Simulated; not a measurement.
Computed with an electronic-structure code, DFT PBE, scalar-relativistic, plane waves, PAW. All cells share a 420 eV cutoff and Γ-centred k meshes spaced at most 0.3 Å⁻¹ (0.19 for metals, 2π included).

These are static lattice energies at zero pressure. Only the structures computed here compete, so a lower one can exist. For metals, differences of a few meV/atom aren't resolved. Spin–orbit coupling is left out. No run is spin-polarised.

(1) Which of these relaxed structures of Ta5Si3 is the lowest in energy?
A.

```xyz
16
Lattice="-3.2784 3.2784 5.9647 3.2784 -3.2784 5.9647 3.2784 3.2784 -5.9647" Properties=species:S:1:pos:R:3 pbc="T T T"
Ta    1.0798    4.3582    1.7919
Ta    2.1986    1.0798    1.7919
Ta    2.1986   -1.0798    7.7566
Ta    1.0798    2.1986    7.7566
Ta    1.0798    2.1986    4.1728
Ta    2.1986   -1.0798    4.1728
Ta    2.1986    1.0798   -1.7919
Ta    1.0798    4.3582   -1.7919
Ta    0.0000    0.0000    0.0000
Ta    0.0000    0.0000    5.9647
Si    0.0000    0.0000    2.9824
Si    0.0000    0.0000    8.9471
Si   -0.8532    2.4253    5.9647
Si    0.8532    2.4253    0.0000
Si    4.1316    0.8532    0.0000
Si    2.4253    0.8532    5.9647
```

B.

```xyz
16
Lattice="7.5252 0.0000 0.0000 -3.7626 6.5170 0.0000 0.0000 0.0000 5.2719" Properties=species:S:1:pos:R:3 pbc="T T T"
Ta    2.8393    4.9178    1.3180
Ta    0.9233    1.5992    3.9539
Ta    5.6786    0.0000    3.9539
Ta   -0.9233    1.5992    1.3180
Ta    1.8466    0.0000    1.3180
Ta   -2.8393    4.9178    3.9539
Ta    3.7626    2.1723    0.0000
Ta    0.0000    4.3447    2.6359
Ta    0.0000    4.3447    0.0000
Ta    3.7626    2.1723    2.6359
Si   -2.2741    3.9389    1.3180
Si    2.9770    0.0000    3.9539
Si    2.2741    3.9389    3.9539
Si    1.4885    2.5781    1.3180
Si    4.5482    0.0000    1.3180
Si   -1.4885    2.5781    3.9539
```

Results:

(1) A. The I4/mcm (No. 140) one; the other lies 110 meV/atom higher.

Timing: 4 of the runs behind this (PBE cell relaxation; inputs of 2 to 30 atoms) needed 8.6 s to 6.6 min of wall time each, on 1 to 4 threads of various Arm Neoverse and Intel Xeon processors (where recorded). Some hosts were shared, and the program was a development build.
